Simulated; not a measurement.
# PtRh (R-3m): reference runs

Reference runs on PtRh: the cell as given and a disturbed copy, then over a range of volumes.

All numbers are computed with an electronic-structure code; they aren't measurements. Logs are shortened: lines on timing, memory, paths and dates and some standing lists are left out, and cuts for length are marked.

## 1. The structure

Symmetry: R-3m, No. 166, trigonal system. The conventional cell has a = 2.741 Å, b = 2.741 Å, c = 13.429 Å, α = 90.00°, β = 90.00°, γ = 120.00°. Pt (site symmetry -3m) has 6 Pt at 2.74 Å and 6 Rh at 2.74 Å as nearest neighbours. Around Rh (site symmetry -3m) lie 6 Rh at 2.74 Å and 6 Pt at 2.74 Å.

The cell comes from a database or a generator and needn't be the stable form of this composition.

## 2. Single point, PBE

input.yaml reads:

```yaml
crystal:
  lattice:
    - [1.370260657, 0.7911203592, 4.4762400203]
    - [-1.370260657, 0.7911203592, 4.4762400203]
    - [0.0, -1.5822407183, 4.4762400203]
  atoms:
    - { symbol: Pt, position: [0.0, 0.0, 0.0] }
    - { symbol: Rh, position: [0.5, 0.5, 0.5] }
hamiltonian:
  xc: pbe
  pseudopotentials: { kind: paw }
kpoints:
  mp_grid: { grid: [11, 11, 11] }
scf:
  occupations: { method: fermi_dirac, width: 0.05 }
output:
  forces: true
  stress: true
  eigenvalues: true
```

Potentials or basis: built-in PAW.

Launch:

```
dft run input.yaml --threads 2 --pin off --max-ram 5120MiB --backend cpu --events-out ev --progress --plain --runs-dir out
```

What it wrote:

```text
Warning: RAYON_NUM_THREADS=2 ignored (pool sized by the plan → 2); use --threads N
basis.fft_grid_basis auto: the FFT boxes are laid along the combinations [[1, 0, -1], [0, 1, -1], [0, 0, 1]] of the cell's own vectors, 2.741, 2.741 and 4.748 Å long. The dense box has 20×20×32 points. Along the cell's own vectors, as sized, it would have 32×32×32, 2.56 times as many. Of the 12 symmetry operations that the crystal satisfies within crystal.symmetry.tolerance (time reversal apart; of a slab, those that keep its plane) the dense box along the cell's own vectors carries 12, and the one as laid loses 8 of those. basis.fft_grid_basis: typed keeps the cell's own vectors: state it where this run's energies or levels are differenced outside the engine with another run's, or held beside a run that keeps those vectors.
Engine: dft, aarch64-unknown-linux-gnu
Pseudopotentials: kind: paw
Pseudopotential: Pt, paw, valence charge 18, recommended cutoff 420 eV (normal), Pt.paw
Pseudopotential: Rh, paw, valence charge 17, recommended cutoff 420 eV (normal), Rh.paw
Functional definition: PBE
  parameter kappa = 0.804
  parameter beta = 0.06672455060314922
  exchange = pbe_x(kappa = kappa, mu = beta*pi^2/3)
  correlation = pbe_c(beta = beta)
Crystal: 2 atoms, lattice volume = 29.115 Å³
Basis set: ecut = 420 eV, 555 PW (Γ), FFT grids on a1−a3, a2−a3, a3, exchange–correlation on 40×40×64 points (8 copies of the dense FFT grid, shifted against one another)
Bands: 22, of which v1, the nominal top of the filled ones, is band 18 counted from 1 (17 counted from 0)
Symmetry: 12 space group operations
Space group: R-3m (ITA 166), of the structure as read, at distance tolerance 3.1e-5 Å
k-points: 146 of 1331
Non-local potential: Pt, projectors of the file, l = 0: 3, l = 1: 2, l = 2: 2, l = 3: 1
Non-local potential: Rh, projectors of the file, l = 0: 3, l = 1: 2, l = 2: 2, l = 3: 1
PAW form: soft (Blöchl's): semilocal exchange-correlation on the pseudo side does not see the compensation charge
PAW one-centre angular grid: Pt, 590 points (default); XC on 64 Gauss nodes
PAW one-centre angular grid: Rh, 590 points (default); XC on 64 Gauss nodes
Initial density: superposition of atomic densities (neutral atoms: chi_scale 0, normalization atom), corrected by the library's trained network
Initial wavefunctions: pseudopotential atomic-orbital guess
Functional: x = pbe(κ = 0.804, μ = 0.2195149727645171), c = pbe(β = 0.06672455060314922)
SCF iter   1: F=—  HF=-18925.897128 eV  |F-HF|=—  |Δ(HF+E_count)|=         —  Δρ=6.16e-3  dr2=1.64e-2  ethr=1.77e-3  ⟨swp⟩=5.3  Hψ=12952  notcnv=0
preconditioner: auto → Kerker (q_TF=auto, 2.813 Å⁻¹)  [metal: Δε(μ)=0.016 eV  Ē_g=9.265 eV  σ=0.050 eV  W_gap=0.08  n_scr=16 (ndim 8)  ℏωp=30.0 eV  f_vac=0.000  D(μ)=4.27/eV (n_scr^D=60)]
SCF iter   2: F=—  HF=-18925.898219 eV  |F-HF|=—  |Δ(HF+E_count)|=   1.09e-3  Δρ=2.99e-3  dr2=3.80e-3  ethr=4.68e-5  ⟨swp⟩=1.3  Hψ=4523  notcnv=0
SCF iter   3: F=—  HF=-18925.898309 eV  |F-HF|=—  |Δ(HF+E_count)|=   8.99e-5  Δρ=4.67e-4  dr2=1.09e-4  ethr=1.08e-5  ⟨swp⟩=1.0  Hψ=3212  notcnv=0
SCF iter   4: F=—  HF=-18925.898311 eV  |F-HF|=—  |Δ(HF+E_count)|=   2.12e-6  Δρ=1.13e-4  dr2=8.35e-6  ethr=3.13e-7  ⟨swp⟩=1.0  Hψ=3214  notcnv=0
SCF iter   5: F=—  HF=-18925.898315 eV  |F-HF|=—  |Δ(HF+E_count)|=   3.85e-6  Δρ=3.28e-5  dr2=5.00e-7  ethr=2.39e-8  ⟨swp⟩=1.1  Hψ=3268  notcnv=0
SCF iter   6: F=-18925.898315 eV  HF=-18925.898315 eV  |F-HF|=9.82e-9  |Δ(HF+E_count)|=   2.67e-8  Δρ=1.05e-5  dr2=1.91e-8  ethr=2.86e-10  ⟨swp⟩=4.1  Hψ=10899  notcnv=0
SCF 1 converged in 6 iterations: F = -18925.898315 eV  dr2 = 1.91e-8
SCF converged after 6 iterations
Free energy (F): -18925.898315 eV
Harris-Foulkes:  -18925.898315 eV  (|F-HF|=9.82e-9)
Internal energy: -18925.864074 eV  (E = F + TS)
E sigma→0 (E₀):  -18925.881194 eV
Entropy (-TS):   -0.034242 eV (-17.121 meV/atom)
Fermi energy:    22.690142 eV
--- Per-component energies (eV) ---
  E_band       = -222.641478
  E_kinetic    = 1211.268438
  E_local      = -3050.243784  (includes V_loc(G=0)·N_el)
  E_nonlocal   = 554.304776
  E_hartree    = 1101.894883
  E_xc         = -484.021031
  E_vxc        = -581.874344  (∫ρ·V_xc dr)
  E_paw        = -13041.008048  (= ΣΔE_a)
  E_vpaw       = -559.888591  (= ΣTr[D̂ρ^β])
  E_aug_tail   = 0.001070  (compensation charges beyond the density's cutoff)
  E_ewald      = -5218.060378
  E_smearing   = -0.034242  (= −TS)
  E_closure    = 0.000000  (closes the sum)
  Σ components = -18925.898315   (vs F -18925.898315, Δ=0.00e0)
--- Forces (eV/Å), atoms counted from 1 ---
  atom   1  Pt    -0.00000000     0.00000000     0.00000000
  atom   2  Rh     0.00000000     0.00000000     0.00000000
  max |Σ_I F_I| component: 1.68e-29 eV/Å
--- Stress (GPa, compression-positive) ---
        5.518290       0.000000       0.000000
        0.000000       5.518290      -0.000000
        0.000000      -0.000000       5.085687
  P = ⅓ Tr σ = 5.3741 GPa (53.741 kbar)
--- Band table (eV; the first three rows and the last of 146) ---
  k-point 0: bands = ["-76.0935", "-55.9415", "-30.3416", "-30.0974", "-30.0974", "-23.8111", "-23.5841", "-23.5841", "13.2328", "16.1074", "18.7532", "18.7532", "19.3444", "19.5234", "19.5234", "21.3749", "21.3749", "22.7327", "22.9802", "22.9802", "29.8470", "37.2472"]
  k-point 1: bands = ["-76.0914", "-55.9369", "-30.3367", "-30.1305", "-30.1055", "-23.8073", "-23.6216", "-23.5931", "13.5463", "16.3376", "18.5788", "18.9641", "19.3008", "19.4807", "19.6469", "21.1108", "21.4095", "21.4295", "22.8801", "24.6727", "29.8376", "37.6994"]
  k-point 2: bands = ["-76.0858", "-55.9244", "-30.3235", "-30.2185", "-30.1272", "-23.7973", "-23.7214", "-23.6173", "14.4134", "16.9204", "18.2096", "18.7655", "19.5236", "19.7153", "19.9729", "20.1840", "20.9229", "21.6502", "22.6203", "26.4544", "30.0600", "37.6683"]
  k-point 145: bands = ["-76.0914", "-55.9371", "-30.3281", "-30.1306", "-30.1054", "-23.8235", "-23.6215", "-23.5935", "14.6379", "16.8470", "18.3494", "18.6440", "19.2447", "19.3039", "20.0876", "20.3457", "20.8942", "21.2268", "22.0402", "22.3295", "36.6242", "37.2208"]
```

Run time: 2.2 s. Hardware: 2 threads of Arm Neoverse V1, shared host; peak memory 0.36 GiB.

What came out:

| Quantity | Value |
| --- | --- |
| Free energy | -18925.8983 eV |
| Pressure | 5.4 GPa |
| Band gap on the k mesh | none (metal or under the smearing width) |

Levels at points of the mesh, in eV from the Fermi level:
| k point | band 15 | band 16 | band 17 | band 18 | band 19 | band 20 | band 21 | band 22 |
| --- | --- | --- | --- | --- | --- | --- | --- | --- |
| (0.00, 0.00, 0.00) | -3.17 | -1.32 | -1.32 | 0.04 | 0.29 | 0.29 | 7.16 | 14.56 |

## 3. Single point, PBE (atoms moved at random, drawn with an rms of 0.05 Å)

Changes to input.yaml since step 2:

```diff
@@ -6,4 +6,4 @@
   atoms:
-    - { symbol: Pt, position: [0.0, 0.0, 0.0] }
-    - { symbol: Rh, position: [0.5, 0.5, 0.5] }
+    - { symbol: Pt, position: [-0.000786, 0.025098, -0.025212] }
+    - { symbol: Rh, position: [0.498059, 0.500773, 0.486083] }
 hamiltonian:
```

Potentials or basis: built-in PAW.

Launch:

```
dft run input.yaml --threads 2 --pin off --max-ram 5120MiB --backend cpu --events-out ev --progress --plain --runs-dir out
```

It took 17 s on 2 threads of Arm Neoverse V1, shared host; peak memory 0.66 GiB.

It converged, with:

* Free energy: -18925.8676 eV
* Pressure: 6.1 GPa
* Largest force: 0.850 eV/Å
* Band gap on the k mesh: none (metal or under the smearing width)

Forces in eV/Å, atoms in the order of the input:
```
Pt   0.113 -0.138 -0.832
Rh  -0.113  0.138  0.832
```

Stress tensor (GPa, compression positive):
```
 5.93  0.13 -0.15
 0.13  6.28  0.32
-0.15  0.32  6.14
```

Levels at points of the mesh, in eV from the Fermi level:
| k point | band 13 | band 14 | band 15 | band 16 | band 17 | band 18 | band 19 | band 20 | band 21 | band 22 |
| --- | --- | --- | --- | --- | --- | --- | --- | --- | --- | --- |
| (0.00, 0.00, 0.00) | -3.35 | -3.19 | -3.18 | -1.33 | -1.31 | 0.05 | 0.27 | 0.30 | 7.11 | 14.56 |

## 4. Single point, PBE, 13.68 Å³/atom (volume scaled by 0.94)

input.yaml reads:

```yaml
crystal:
  lattice:
    - [1.3422883049, 0.7749705142, 4.3848625432]
    - [-1.3422883049, 0.7749705142, 4.3848625432]
    - [0.0, -1.5499410283, 4.3848625432]
  atoms:
    - { symbol: Pt, position: [0.0, 0.0, 0.0] }
    - { symbol: Rh, position: [0.5, 0.5, 0.5] }
hamiltonian:
  xc: pbe
  pseudopotentials: { kind: paw }
kpoints:
  mp_grid: { grid: [11, 11, 11] }
scf:
  occupations: { method: fermi_dirac, width: 0.05 }
output:
  forces: true
  stress: true
  eigenvalues: true
```

Launch:

```
dft run input.yaml --threads 2 --pin off --max-ram 5120MiB --backend cpu --events-out ev --progress --plain --runs-dir out
```

Run time: 2.3 s. Hardware: 2 threads of Arm Neoverse V1, shared host; peak memory 0.36 GiB.

It converged, with:

| Property | Result |
| --- | --- |
| Free energy | -18925.7358 eV |
| Pressure | 25.7 GPa |
| Band gap on the k mesh | none (metal or under the smearing width) |

## 5. Single point, PBE, 13.97 Å³/atom (volume scaled by 0.96)

Changes to input.yaml since step 4:

```diff
@@ -2,5 +2,5 @@
   lattice:
-    - [1.3422883049, 0.7749705142, 4.3848625432]
-    - [-1.3422883049, 0.7749705142, 4.3848625432]
-    - [0.0, -1.5499410283, 4.3848625432]
+    - [1.3517413509, 0.7804282328, 4.4157428743]
+    - [-1.3517413509, 0.7804282328, 4.4157428743]
+    - [0.0, -1.5608564656, 4.4157428743]
   atoms:
```

Launch:

```
dft run input.yaml --threads 2 --pin off --max-ram 5120MiB --backend cpu --events-out ev --progress --plain --runs-dir out
```

It took 2.3 s on 2 threads of Arm Neoverse V1, shared host; peak memory 0.36 GiB.

The run converged. Its results:

```
Free energy            : -18925.8150 eV
Pressure               : 18.1 GPa
Band gap on the k mesh : none (metal or under the smearing width)
```

## 6. Single point, PBE, 14.27 Å³/atom (volume scaled by 0.98)

Changes to input.yaml since step 5:

```diff
@@ -2,5 +2,5 @@
   lattice:
-    - [1.3517413509, 0.7804282328, 4.4157428743]
-    - [-1.3517413509, 0.7804282328, 4.4157428743]
-    - [0.0, -1.5608564656, 4.4157428743]
+    - [1.3610639997, 0.7858106666, 4.4461972358]
+    - [-1.3610639997, 0.7858106666, 4.4461972358]
+    - [0.0, -1.5716213331, 4.4461972358]
   atoms:
```

Potentials or basis: built-in PAW.

Launch:

```
dft run input.yaml --threads 2 --pin off --max-ram 5120MiB --backend cpu --events-out ev --progress --plain --runs-dir out
```

It took 2.3 s on 2 threads of Arm Neoverse V1, shared host; peak memory 0.36 GiB.

It converged, with:

```
Free energy            : -18925.8682 eV
Pressure               : 11.3 GPa
Band gap on the k mesh : none (metal or under the smearing width)
```

## 7. Single point, PBE, 14.56 Å³/atom

Changes to input.yaml since step 6:

```diff
@@ -2,5 +2,5 @@
   lattice:
-    - [1.3610639997, 0.7858106666, 4.4461972358]
-    - [-1.3610639997, 0.7858106666, 4.4461972358]
-    - [0.0, -1.5716213331, 4.4461972358]
+    - [1.370260657, 0.7911203592, 4.4762400203]
+    - [-1.370260657, 0.7911203592, 4.4762400203]
+    - [0.0, -1.5822407183, 4.4762400203]
   atoms:
```

Launch:

```
dft run input.yaml --threads 2 --pin off --max-ram 5120MiB --backend cpu --events-out ev --progress --plain --runs-dir out
```

It took 2.2 s on 2 threads of Arm Neoverse V1, shared host; peak memory 0.36 GiB.

Results (log left out):

* Free energy: -18925.8983 eV
* Pressure: 5.4 GPa
* Band gap on the k mesh: none (metal or under the smearing width)

## 8. Single point, PBE, 14.85 Å³/atom (volume scaled by 1.02)

Changes to input.yaml since step 7:

```diff
@@ -2,5 +2,5 @@
   lattice:
-    - [1.370260657, 0.7911203592, 4.4762400203]
-    - [-1.370260657, 0.7911203592, 4.4762400203]
-    - [0.0, -1.5822407183, 4.4762400203]
+    - [1.3793354954, 0.7963597196, 4.5058848579]
+    - [-1.3793354954, 0.7963597196, 4.5058848579]
+    - [0.0, -1.592719439, 4.5058848579]
   atoms:
@@ -19 +19,5 @@
   eigenvalues: true
+  write_density: true
+  write_potential: true
+  elf: true
+  volumetric_format: npy
```

Launch:

```
dft run input.yaml --threads 2 --pin off --max-ram 5120MiB --backend cpu --events-out ev --progress --plain --runs-dir out
```

It took 3.3 s on 2 threads of Arm Neoverse V1, shared host; peak memory 0.37 GiB.

Results (log left out):

| Quantity | Value |
| --- | --- |
| Free energy | -18925.9081 eV |
| Pressure | 0.1 GPa |
| Band gap on the k mesh | none (metal or under the smearing width) |

## 9. Single point, PBE, 15.14 Å³/atom (volume scaled by 1.04)

input.yaml reads:

```yaml
crystal:
  lattice:
    - [1.3882924703, 0.8015310315, 4.5351446703]
    - [-1.3882924703, 0.8015310315, 4.5351446703]
    - [0.0, -1.6030620629, 4.5351446703]
  atoms:
    - { symbol: Pt, position: [0.0, 0.0, 0.0] }
    - { symbol: Rh, position: [0.5, 0.5, 0.5] }
hamiltonian:
  xc: pbe
  pseudopotentials: { kind: paw }
kpoints:
  mp_grid: { grid: [11, 11, 11] }
scf:
  occupations: { method: fermi_dirac, width: 0.05 }
output:
  forces: true
  stress: true
  eigenvalues: true
```

Potentials or basis: built-in PAW.

Launch:

```
dft run input.yaml --threads 2 --pin off --max-ram 5120MiB --backend cpu --events-out ev --progress --plain --runs-dir out
```

Run time: 2.2 s. Hardware: 2 threads of Arm Neoverse V1, shared host; peak memory 0.37 GiB.

Results (log left out):

* Free energy: -18925.8998 eV
* Pressure: -4.5 GPa
* Band gap on the k mesh: none (metal or under the smearing width)

## 10. Single point, PBE, 15.43 Å³/atom (volume scaled by 1.06)

Changes to input.yaml since step 9:

```diff
@@ -2,5 +2,5 @@
   lattice:
-    - [1.3882924703, 0.8015310315, 4.5351446703]
-    - [-1.3882924703, 0.8015310315, 4.5351446703]
-    - [0.0, -1.6030620629, 4.5351446703]
+    - [1.3971353359, 0.8066364623, 4.5640317209]
+    - [-1.3971353359, 0.8066364623, 4.5640317209]
+    - [0.0, -1.6132729245, 4.5640317209]
   atoms:
@@ -19 +19,5 @@
   eigenvalues: true
+  write_density: true
+  write_potential: true
+  elf: true
+  volumetric_format: npy
```

Launch:

```
dft run input.yaml --threads 2 --pin off --max-ram 5120MiB --backend cpu --events-out ev --progress --plain --runs-dir out
```

It took 3.5 s on 2 threads of Arm Neoverse V1, shared host; peak memory 0.37 GiB.

It converged, with:

| Item | Value |
| --- | --- |
| Free energy | -18925.8758 eV |
| Pressure | -8.6 GPa |
| Band gap on the k mesh | none (metal or under the smearing width) |

## 11. Equation of state, PBE

No new run: the results of the series are fitted here.

Results:

```
Equilibrium volume                        : 14.86 Å³/atom
Bulk modulus at fixed shape and positions : 252 GPa
Pressure derivative of the bulk modulus   : 5.3
```

Energy against volume, from the lowest point:
| volume (Å³/atom) | energy (meV/atom) |
| --- | --- |
| 13.684 | 86.15 |
| 13.975 | 46.53 |
| 14.266 | 19.96 |
| 14.557 | 4.88 |
| 14.848 | 0.00 |
| 15.140 | 4.11 |
| 15.431 | 16.16 |

Caveat: the cell was scaled at fixed shape and fractional positions, which overstates the stiffness of a crystal with free parameters, most of all of layers and chains. Spin-orbit coupling is left out, which matters for the levels of Pt.

## 12. Overview

| task | cell | gap on the mesh (eV) | pressure (GPa) |
| --- | --- | --- | --- |
| single point | as given | none | 5.4 |
| single point | atoms moved at random, drawn with an rms of 0.05 Å | none | 6.1 |
| equation of state | as given | - | - |

Alike in all rows: level PBE; potentials or basis built-in PAW; no spin polarisation; k mesh 11 × 11 × 11; cutoff (eV) 420; smearing fermi-dirac 0.05 eV.

Caveats: the cell was scaled at fixed shape and fractional positions, which overstates the stiffness of a crystal with free parameters, most of all of layers and chains (some runs).

Total energies depend on the potentials used, so only differences within one code and one set of settings carry meaning.
